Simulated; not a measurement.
Here is a calculation.

input.yaml

```yaml
crystal:
  lattice:
    - [-1.8358357573, 1.8358357573, 8.0064421533]
    - [1.8358357573, -1.8358357573, 8.0064421533]
    - [1.8358357573, 1.8358357573, -8.0064421533]
  atoms:
    - { symbol: Cs, position: [0.0, 0.0, 0.0] }
    - { symbol: As, position: [0.34436788, 0.34436788, 0.0] }
    - { symbol: As, position: [0.65563212, 0.65563212, 0.0] }
    - { symbol: Fe, position: [0.25, 0.75, 0.5], spin: 3.0 }
    - { symbol: Fe, position: [0.75, 0.25, 0.5], spin: 3.0 }
hamiltonian:
  xc: r2scan
  pseudopotentials: { kind: paw }
magnetization:
  spin_polarized: true
kpoints:
  mp_grid: { grid: [10, 10, 10] }
  band_path:
    path:
      - [[0.0, 0.0, 0.0], [-0.5, 0.5, 0.0], [-0.5, 0.5, -0.0262880585], [-0.2631440293, 0.2631440293, -0.2631440293], [0.0, 0.0, 0.0], [0.5, 0.5, -0.5], [0.2631440293, 0.7368559707, -0.7368559707], [0.0, 0.5, -0.5], [-0.25, 0.75, -0.25], [0.0262880585, 0.9737119415, -0.5], [0.5, 0.5, -0.5]]
      - [[-0.5, 0.5, 0.0], [-0.25, 0.75, -0.25]]
    npoints: 14
scf:
  occupations: { method: fermi_dirac, width: 0.05 }
  n_extra_bands: 12
output:
  forces: true
  stress: true
  eigenvalues: true
  fatbands: true
```

Potentials or basis: built-in PAW.

The run is started by

```bash
$ dft run input.yaml --threads 2 --pin off --max-ram 5632MiB --backend cpu --events-out ev --progress --plain --runs-dir out
```

Problem. Predict the pressure.

Solution. 0.2 GPa.

Problem. Predict the net moment.

Solution. 3.03 μB per cell.

Problem. Estimate the site moments.

Solution. Cs -0.01; As -0.14; Fe +1.76 μB.

Problem. Predict the band gap on the k mesh.

Solution. None (metal or under the smearing width).

Stress tensor (GPa, compression positive):
```
0.21 0.00 0.00
0.00 0.21 0.00
0.00 0.00 0.12
```

Caveat: the magnetic or orbital state may not be the lowest; spin-orbit coupling is left out, which moves the levels of the heavy elements; the PAW data sets come from PBE, with cores solved anew for the run's functional, which leaves a small shift of forces and pressure.

The r2SCAN band structure behind this (5 atoms in its input) took 3.6 min on 2 threads of Arm Neoverse V2, with a peak memory of 1.3 GiB. The host was shared with other jobs. The program was a development build.
